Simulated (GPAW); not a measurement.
Runs of GPAW 26.7.0 on Fe. It takes space group Im-3m (No. 229, cubic). Conventional cell: a = 2.886 Å, b = 2.886 Å, c = 2.886 Å, α = 90.00°, β = 90.00°, γ = 90.00°. Fe (site symmetry m-3m) is surrounded by 8 Fe at 2.50 Å. 

```csv
cell,target pressure,gap on the mesh (eV),pressure (GPa),moment (μB)
relaxed to 30 GPa,30 GPa,none,29.8,1.93
relaxed,-,none,0.0,(a)
relaxed to 10 GPa,10 GPa,none,10.0,2.09
relaxed to 20 GPa,20 GPa,none,20.0,(b)
relaxed to 5 GPa,5 GPa,none,5.0,2.11
```

Alike in all rows: task relaxation of cell and atoms; level PBEsol; potentials or basis PAW data sets generated in the run's folder for this functional, pw; spin collinear, ferromagnetic start; k mesh 10 × 10 × 10; cutoff (eV) 600; smearing fermi-dirac 0.05 eV.

Problem. Estimate the missing entries.

Solution. (a) 2.13; (b) 2.00.

Caveats: each step starts from the last one's moments, so a moment once lost doesn't come back; the real-space grid changes only in steps as the cell moves.

A gap of «none» marks a metal or a gap under the smearing width.

Runs at the PBE level aren't shown here.

Timing: 5 timed runs behind this (PBEsol cell relaxation) took 47 to 49 s of wall time each (median 48 s), on one thread of Arm Neoverse V1. The hosts were shared with other jobs.
